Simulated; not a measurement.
**Energy landscape near a ScCu structure**

Computed with an electronic-structure code, DFT PBEsol, scalar-relativistic, plane waves, PAW.

Settings: cutoff 420 eV, Γ-centred mesh 14×14×14 on the computed 2-atom cell, Gaussian smearing of 0.10 eV; no spin polarisation.

Reference cell:

```
CELL_PARAMETERS angstrom
3.25600 0.00000 0.00000
0.00000 3.25600 0.00000
0.00000 0.00000 3.25600
ATOMIC_POSITIONS crystal
Sc 0.50000 0.50000 0.50000
Cu 0.00000 0.00000 0.00000
```

Each variant moves atoms of this cell by the vectors given, if any (Å), and then applies a symmetric strain (tensor components, Cartesian axes). The reference cell isn't relaxed at this level. Energies are per atom at zero smearing, counted from the lowest variant. Pressure is positive in compression.

1. strain (xx yy zz yz xz xy, %) 1.64 1.64 1.64 0.00 0.00 0.00
2. strain (xx yy zz yz xz xy, %) -2.92 -2.92 -2.92 0.00 0.00 0.00
3. strain (xx yy zz yz xz xy, %) 4.30 4.30 4.30 0.00 0.00 0.00

Q: Order the variants by energy, lowest first.

A: 2 (0.0 meV/atom), 1 (29.5 meV/atom), 3 (118.2 meV/atom).

Q: Order them by pressure, highest first.

A: 2 (4.94 GPa), 1 (-7.47 GPa), 3 (-11.66 GPa).

Time and hardware: 3 timed runs behind this (PBEsol single point; inputs of 2 atoms) took 4.1 to 5.9 s of wall time each, on one thread (processor not recorded). The program was a development build.
